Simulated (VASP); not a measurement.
Runs of VASP 6.6.1 on GaAs. It takes space group F-43m (No. 216, cubic). Conventional cell: a = 5.654 Å, b = 5.654 Å, c = 5.654 Å, α = 90.00°, β = 90.00°, γ = 90.00°. As (site symmetry -43m) is surrounded by 4 Ga at 2.45 Å. Around Ga (site symmetry -43m) lie 4 As at 2.45 Å. 

```tsv
task	level	spin	cell	k mesh	cutoff (eV)	smearing	grid for exact exchange (PRECFOCK)	screening parameter	mesh quality	gap on the mesh (eV)	pressure (GPa)	relaxed volume (Å³/atom)
density of states	PBEsol	off	cell strained at random at fixed volume	8 × 8 × 8	520	fermi-dirac 0.1 eV	-	-	not flagged	0.30	0.4	-
relaxation of cell and atoms	HSE06	off	relaxed	4 × 4 × 4	600	fermi-dirac 0.05 eV	Fast	0.2 1/A	coarse	1.35	0.0	22.96
relaxation of cell and atoms	HSE03	off	relaxed	4 × 4 × 4	600	fermi-dirac 0.05 eV	Fast	-	coarse	(b)	0.0	(a)
band structure	HSE06	off	as given	4 × 4 × 4	520	fermi-dirac 0.05 eV	Fast	0.2 1/A	coarse	1.49	1.3	-
single point	HSE06	SOC, no magnetisation	as given	4 × 4 × 4	520	fermi-dirac 0.05 eV	Normal	0.2 1/A	coarse	-	1.3	-
```

Alike in all rows: potentials or basis VASP PAW PBE potentials, release 64 (As, Ga_d).

Q: Estimate the missing entries.

A: (a) 23.07; (b) 1.12.

Caveats: some runs use coarse meshes; the PAW data sets were made with another functional, which shifts forces and pressure a little.

A k mesh can miss the band edges, and rows without SOC leave out spin-orbit coupling on As, Ga.

Runs at the PBE level aren't shown here.

Run times: 5 timed runs behind this (inputs of 2 atoms) took 3.2 to 24 min of wall time each (median 12 min), on one MPI rank of AMD EPYC 9R45 (Zen 5) or Intel Xeon Platinum 8488C (Sapphire Rapids). Among them: HSE06 cell relaxation, 7.7 min; HSE03 cell relaxation, 12 min; HSE06 band structure, 15 min; HSE06 single point with spin-orbit coupling, 24 min. Each time covers all that its run computed. The hosts were shared with other jobs, which can slow a run.
